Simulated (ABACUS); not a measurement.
ScF3: equation of state with PBEsol

The system is ScF3.

```
Sc F
1.0
     4.01245    0.00000    0.00000
     0.00000    4.01245    0.00000
     0.00000    0.00000    4.01245
Sc F
1 3
Direct
  0.00000 0.00000 0.00000
  0.00000 0.00000 0.50000
  0.00000 0.50000 0.00000
  0.50000 0.00000 0.00000
```

```json
{"Program": "ABACUS 3.10.1", "Task": "equation of state", "Functional": "PBEsol", "Potentials or basis": "PseudoDojo NC SR 0.4.1 PBEsol standard", "Cutoff": "1143 eV", "Density cutoff": "4572 eV", "Basis": "plane waves", "k mesh": "7 × 7 × 7", "Occupations": "fermi-dirac, width 0.05 eV", "Spin": "no spin polarisation", "Radial cutoff of the potentials (pseudo_rcut)": "7 bohr", "SCF threshold on the density": "1e-08", "Max SCF steps": "100", "Eigensolver": "dav", "Mixing": "broyden", "Mixing share": "0.7", "Symmetry key": "1", "Bands": "20"}
```

| Property | Result |
| --- | --- |
| Equilibrium volume | 16.21 Å³/atom |
| Bulk modulus | 97 GPa |
| Pressure derivative of the bulk modulus | 4.4 |

Energy against volume, from the lowest point:
```tsv
volume (Å³/atom)	energy (meV/atom)
15.181	21.93
15.504	9.87
15.827	2.73
16.150	0.00
16.473	1.23
16.796	6.01
17.119	13.98
```

All runs of the series together: 58 s on 4 threads of Intel(R) Xeon(R) Platinum 8488C (Sapphire Rapids), on a shared host.

Zero-point motion and thermal expansion aren't in these numbers.
